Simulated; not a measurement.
**Ni: a scan of SCF settings**

Ni is taken as an experimental structure (space group Fm-3m), 1 atom in the cell. Source: COD entry 2102263, which need not be the ambient phase.

```xyz
1
Lattice="0.0000 1.7719 1.7719 1.7719 0.0000 1.7719 1.7719 1.7719 0.0000" Properties=species:S:1:pos:R:3 pbc="T T T"
Ni    0.0000    0.0000    0.0000
```

Site labels below count the atoms in this order, from 1.

Theory: DFT, PBE, PAW, plane waves, scalar-relativistic.

```yaml
Plane-wave_cutoff: 420 eV
k-point_mesh: 12×12×12 (Γ-centred)
Occupations: Fermi–Dirac smearing, 0.05 eV
Spin: collinear, starting moments Ni1 2.00 μB
```

Site moments are integrals over atomic spheres and don't add up to the total.

The starting density is a sum of atomic densities. β is the mixing step of the charge; the magnetisation has a step of its own, which the program sets unless it is named.

With one magnetic atom in the cell its copies can only be parallel; orders in a larger cell may lie lower. Only one magnetic start was run, with no search, so the state need not be the lowest.

Launched as:
```sh
dft run input.yaml --threads 2 --pin off --max-ram 5120MiB --backend cpu --events-out ev --progress --plain --runs-dir out
```

Machine: 2 threads of Arm Neoverse V2, with other jobs on the host.

One run per row. The search for lower states is off throughout, and rows that name a mixer don't switch to direct minimisation unless they say so. “A, then B” is a new run with the settings A changed by B. Counts include iterations that the program adds to test a close or to solve more bands, and some failed runs stop two short of their limit.

```csv
settings,iteration limit,outcome,wall time (s),result against the default run
default SCF settings,default,converged in 10 iterations,0.99,reference
"Methfessel–Paxton smearing, width 0.3 eV",100,converged in 9 iterations,0.9,"free energy shifted by +6.0 meV/atom, zero-width estimate shifted by +0.5 meV/atom, pressure -3.8 GPa against -3.7"
"Broyden, β 1.0, history 8, no preconditioner",100,converged in 13 iterations,1.1,the same free energy
"Broyden, β 0.3, preconditioner LDOS",100,converged in 14 iterations,1.2,the same free energy
density-residual threshold 1e-11 eV,default,converged in 12 iterations,0.98,the same free energy
"Broyden, β 0.5, history 8, no preconditioner",100,converged in 12 iterations,1.1,the same free energy
"Broyden, β 1.2, history 8",100,input refused,0.02,"invalid value for `scf.mixing.beta`: must be finite and in (0, 1]; got 1.2"
"Broyden, β 1.2, history 8, then β lowered to 0.3",100,converged in 12 iterations,1.1,the same free energy
1 band beyond the filled ones,100,converged in 10 iterations,0.99,the same free energy
"Broyden, β 0.3, history 8, no preconditioner",100,converged in 12 iterations,1.1,the same free energy
direct minimisation,150,converged in 12 iterations,2.1,the same free energy
"Fermi–Dirac width 0.01 eV, no switch to direct minimisation",100,converged in 12 iterations,1.1,"free energy shifted by +6.2 meV/atom, zero-width estimate shifted by -0.3 meV/atom"
```

With the default settings (MSR1 mixing, preconditioner none) the run converges, spin-polarised, site moments Ni1 0.73 μB, total 0.69 μB per cell, no gap on the k-mesh. At the default threshold and band count the same state takes 10 iterations at best (“default SCF settings”) and 14 at worst (“Broyden, β 0.3, preconditioner LDOS”). 1 of 12 runs gave no result.
